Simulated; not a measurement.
# From RbCl to NaCl

These are results of DFT PBE, scalar-relativistic, plane waves, PAW, not measurements. All cells share a 420 eV cutoff and Γ-centred k meshes spaced at most about 0.3 Å⁻¹ (2π included). No spin polarisation.

The zero of energy is the elements' standard structures at the same level (Cl₂ as a molecule); no fitted shifts are applied.

RbCl in the caesium chloride type (Pm-3m (No. 221); COD) has a = 4.003 Å, 32.07 Å³/atom, shortest distance 3.47 Å (Rb–Cl), formation energy -1.924 eV/atom, a gap of 4.75 eV on its mesh:

```
Rb Cl
1.0
     4.00293    0.00000    0.00000
     0.00000    4.00293    0.00000
     0.00000    0.00000    4.00293
Rb Cl
1 1
Direct
  0.50000 0.50000 0.50000
  0.00000 0.00000 0.00000
```

Q: Predict cell, gap and energy of NaCl in the same type.

A: NaCl (COD) has a = 3.505 Å, 21.53 Å³/atom, shortest distance 3.04 Å (Na–Cl), formation energy -1.692 eV/atom, a gap of 3.97 eV on its mesh. The volume per atom changes by -32.9 % and the formation energy by +0.232 eV/atom (from unrounded values). The gap narrows by 0.78 eV. The covalent radius goes from 2.20 Å (Rb) to 1.66 Å (Na), a change of -0.54 Å, and the nearest contact of that site goes from 3.47 Å (Rb–Cl) to 3.04 Å (Na–Cl); the electronegativity goes from 0.82 to 0.93. The lowest form of RbCl computed here is another, rock salt type, Fm-3m (COD), 61 meV/atom lower. The lowest form of NaCl computed here is another, rock salt type, Fm-3m (COD), 155 meV/atom lower.

```
CELL_PARAMETERS angstrom
3.50500 0.00000 0.00000
0.00000 3.50500 0.00000
0.00000 0.00000 3.50500
ATOMIC_POSITIONS crystal
Na 0.00000 0.00000 0.00000
Cl 0.50000 0.50000 0.50000
```

Kohn–Sham gaps at this level usually fall short of measured ones. A cell with a lower form of its own composition isn't stable at this level. Some structure types and database cells were kept out of the candidates from the start, so a known form may be missing.
